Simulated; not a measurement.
# AgPd under changes of volume

One of the cells (16.002 Å³/atom); the others are scaled copies at fixed shape and fractional positions:

```
Ag Pd
1.0
     1.41194    0.81519    4.63436
    -1.41194    0.81519    4.63436
     0.00000   -1.63037    4.63436
Ag Pd
1 1
Direct
  0.00000 0.00000 0.00000
  0.50000 0.50000 0.50000
```

The cell comes from a database or a generator and needn't be the stable form of this composition.

```yaml
Program: an electronic-structure code
Functional: PBE0
Potentials_or_basis: built-in PAW
Cutoff: "420 eV (not typed: the program's choice for these potentials)"
k_mesh: 6 × 6 × 6
Occupations: fermi-dirac, width 0.05 eV
Spin: no spin polarisation
```

```tsv
volume (Å³/atom)	energy over the lowest point (meV/atom)	pressure (GPa)
15.042	31.25	10.5
15.362	14.11	6.7
15.682	?	?
16.002	0.00	0.6
16.322	1.39	-2.0
16.642	7.54	-4.2
16.963	17.84	-6.1
```

What does the run at 15.682 Å³/atom give?

Energy over the lowest point 3.95 meV/atom; pressure 3.4 GPa.

Worked out: A Birch-Murnaghan fit of order 3 (a polynomial in V^(-2/3)) to the other rows has its minimum at 16.07 Å³/atom with B0 = V·E''(V) = 132 GPa and B' = 5.6 at fixed shape and positions, which overstates the stiffness. It gives 3.98 meV/atom at 15.682 Å³/atom, against the run's 3.95, and -dE/dV = 3.5 GPa, against 3.4.

Energies are extrapolated to zero smearing.

Caveats: all runs use coarse meshes; the PAW data sets come from PBE, with cores solved anew for the run's functional, which leaves a small shift of forces and pressure; the thresholds are loose for stress.

Run times: 7 timed runs behind this (PBE0 single point; inputs of 2 atoms) took 30 to 89 s of wall time each (median 33 s), on 2 threads of Arm Neoverse V1. Launch command: `dft run input.yaml --threads 2 --pin off --max-ram 5632MiB --backend cpu --events-out ev --progress --plain --runs-dir out`. The hosts were shared with other jobs. The program was a development build.
